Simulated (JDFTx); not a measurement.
CuO in JDFTx: the effect of dispersion

The system is CuO.

```
Cu O
1.0
     0.00000    2.11656    2.11656
     2.11656    0.00000    2.11656
     2.11656    2.11656    0.00000
Cu O
1 1
Direct
  0.02950 0.02810 0.90803
  0.47050 0.47190 0.59197
```

The cell comes from a database or a generator and needn't be the stable form of this composition.

Alike in all runs:

| Quantity | Value |
| --- | --- |
| Program | JDFTx 1.7.0 (patched build) |
| Task | single point |
| Functional | PBE |
| Potentials or basis | PseudoDojo-SR-PBE-0.5-standard with smoothed tails |
| Cutoff | 1252 eV |
| Density cutoff | 10014 eV |
| k mesh | 7 × 7 × 7 |
| Occupations | fermi-dirac, width 0.05 eV |
| Spin | no spin polarisation |

```csv
dispersion,pressure (GPa)
none,18.2
D2,?
D3,14.1
D3(BJ),13.0
```

Q: What does the run with dispersion D2 give?

A: Pressure 17.6 GPa.

Caveats: all runs use coarse meshes; an odd number of electrons without spin polarisation forces a metal; a magnetic or distorted state may lie lower; the run has no spin polarisation; pairwise dispersion overbinds metals, which lowers pressure and volume (some runs).

Wall-clock times with 2 atoms in the input: PBE+D3(BJ) single point, 5.1 min; PBE+D3 single point, 5.1 min; PBE+D2 single point, 5.2 min; PBE single point, 5.2 min. They ran on one thread of Arm Neoverse V1. Launch command: `jdftx -c 1 -i CuO.in -o CuO.out`. The times give a sense of scale, and aren't a controlled comparison. The hosts were shared, so the times are rough.
